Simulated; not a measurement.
Crystal: YSb.

```
CELL_PARAMETERS angstrom
0.00000 3.09500 3.09500
3.09500 0.00000 3.09500
3.09500 3.09500 0.00000
ATOMIC_POSITIONS crystal
Sb 0.00000 0.00000 0.00000
Y 0.50000 0.50000 0.50000
```

| Property | Result |
| --- | --- |
| Program | unnamed code |
| Task | relaxation of cell and atoms |
| Functional | revPBE |
| Dispersion | D4 |
| Potentials or basis | built-in PAW |
| Cutoff | 420 eV (not typed: the program's choice for these potentials) |
| k mesh | 8 × 8 × 8 |
| Occupations | fermi-dirac, width 0.05 eV |
| Spin | no spin polarisation |

At the start: volume 29.65 Å³/atom.

Question: Where does the relaxation end?

Answer: It ends after 4 steps and the volume is 28.91 Å³/atom (-2.5 %); space group Fm-3m (No. 225, to 0.05 Å).

The path:
| step | energy change (eV) | largest force (eV/Å) | volume (Å³) |
| --- | --- | --- | --- |
| 1 | 0.0000 | 0.0000 | 59.29 |
| 2 | -0.0033 | 0.0000 | 56.66 |
| 3 | -0.0077 | 0.0000 | 57.83 |
| 4 | -0.0076 | 0.0000 | 57.83 |

Final structure:
```cif
data_structure
_symmetry_space_group_name_H-M 'P 1'
_symmetry_Int_Tables_number 1
_cell_length_a 4.3406
_cell_length_b 4.3406
_cell_length_c 4.3406
_cell_angle_alpha 60.000
_cell_angle_beta 60.000
_cell_angle_gamma 60.000
_cell_volume 57.83
loop_
_atom_site_label
_atom_site_type_symbol
_atom_site_fract_x
_atom_site_fract_y
_atom_site_fract_z
_atom_site_occupancy
Sb1 Sb 0.00000 0.00000 0.00000 1
Y1 Y 0.50000 0.50000 0.50000 1
```

Caveat: the plane-wave basis is chosen anew once the cell has moved, so the energies of steps on either side of that aren't comparable; pairwise dispersion overbinds metals, which lowers pressure and volume; the PAW data sets come from PBE, with cores solved anew for the run's functional, which leaves a small shift of forces and pressure.

Run time: the revPBE+D4 cell relaxation behind this (2 atoms in its input) took 4.1 s (wall time) on 2 threads of Arm Neoverse V1, with a peak memory of 0.35 GiB. Launch command: `dft run input.yaml --threads 2 --pin off --max-ram 5632MiB --backend cpu --events-out ev --progress --plain --runs-dir out`. The host was shared, and the program was a development build.
